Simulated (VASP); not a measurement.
## Pa under changes of volume

One of the cells (25.441 Å³/atom); the others are scaled copies at fixed shape and fractional positions:

```
Pa
1.0
    -1.97550    1.97550    1.62972
     1.97550   -1.97550    1.62972
     1.97550    1.97550   -1.62972
Pa
1
Cartesian
  0.0000 0.0000 0.0000
```

```yaml
Program: VASP 6.6.1
Functional: PBE
Potentials_or_basis: VASP PAW PBE potentials, release 64 (Pa)
Cutoff: 520 eV
k_mesh: 11 × 11 × 11
Occupations: fermi-dirac, width 0.05 eV
Spin: no spin polarisation
```

```csv
volume (Å³/atom),energy over the lowest point (meV/atom),pressure (GPa)
23.944,7.81,3.6
24.443,0.00,1.4
25.441,?,?
25.939,14.03,-4.1
26.438,29.52,-5.6
```

What does the run at 25.441 Å³/atom give?

Energy over the lowest point 3.61 meV/atom; pressure -2.5 GPa.

Worked out: A Birch-Murnaghan fit of order 2 (a polynomial in V^(-2/3)) to the other rows has its minimum at 24.78 Å³/atom with B0 = V·E''(V) = 100 GPa at fixed shape and positions, which overstates the stiffness. It gives 3.70 meV/atom at 25.441 Å³/atom, against the run's 3.61, and -dE/dV = -2.5 GPa, against -2.5.

Energies are extrapolated to zero smearing.

Time and hardware: 5 timed runs behind this (PBE equation of state) took 15 to 21 s of wall time each (median 19 s), on one MPI rank of Intel Xeon 6975P-C (Granite Rapids). Launch command: `mpirun -np 1 vasp_std > vasp.out`. The hosts were shared with other jobs.
